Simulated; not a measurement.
Runs of the program on Cu2O (Cuprite). Symmetry: Pn-3m, No. 224, cubic system. The conventional cell has a = 4.260 Å, b = 4.260 Å, c = 4.260 Å, α = 90.00°, β = 90.00°, γ = 90.00°. Cu (site symmetry -3m) has 2 O at 1.84 Å as nearest neighbours. O (site symmetry -43m) is surrounded by 4 Cu at 1.84 Å.

| task | level | cell | smearing | points for each segment of the path | gap on the mesh (eV) | pressure (GPa) | relaxed volume (Å³/atom) |
| --- | --- | --- | --- | --- | --- | --- | --- |
| band structure | RPBE | as given | fermi-dirac 0.05 eV | 14 | 0.54 | 7.6 | - |
| relaxation of cell and atoms | PBEsol+D4 | relaxed | fermi-dirac 0.05 eV | - | 0.60 | 0.0 | 12.33 |
| band structure | revPBE | as given | fermi-dirac 0.05 eV | 14 | 0.54 | 6.4 | - |
| relaxation of cell and atoms | BLYP+D4 | relaxed | fermi-dirac 0.05 eV | - | 0.65 | 0.0 | (a) |
| relaxation of cell and atoms | RPBE+D3(BJ) | relaxed | fermi-dirac 0.05 eV | - | 0.81 | 0.0 | 11.55 |
| single point | RPBE | as given | gaussian 0.02 eV | - | 0.54 | 7.6 | - |
| relaxation of cell and atoms | revPBE+D4 | relaxed | fermi-dirac 0.05 eV | - | 0.55 | 0.0 | (b) |
| relaxation of cell and atoms | BLYP+D3(BJ) | relaxed | fermi-dirac 0.05 eV | - | 0.66 | 0.0 | 12.88 |

Alike in all rows: potentials or basis built-in PAW; no spin polarisation; k mesh 6 × 6 × 6; cutoff (eV) 420.

Q: Fill in the values left out.

A: (a) 12.98; (b) 12.79.

Caveats: the PAW data sets come from PBE, with cores solved anew for the run's functional, which leaves a small shift of forces and pressure; the plane-wave basis is chosen anew once the cell has moved, so the energies of steps on either side of that aren't comparable (some runs); the volume moved by -10 % from the deposited cell, more than functionals usually miss (some runs).

A k mesh can miss the band edges.

Runs at the PBE level aren't shown here.

Cost: 8 timed runs behind this (inputs of 6 atoms) took 9.9 to 44 s of wall time each (median 18 s), on 2 threads of Intel Xeon at 2.5 GHz (Skylake/Cascade Lake). Of these: RPBE single point, 9.9 s; BLYP+D3(BJ) cell relaxation, 14 s; revPBE+D4 cell relaxation, 18 s; RPBE band structure, 18 s; RPBE+D3(BJ) cell relaxation, 34 s; BLYP+D4 cell relaxation, 44 s. The times give a sense of scale, and aren't a controlled comparison. The hosts were shared, and the program was a development build.
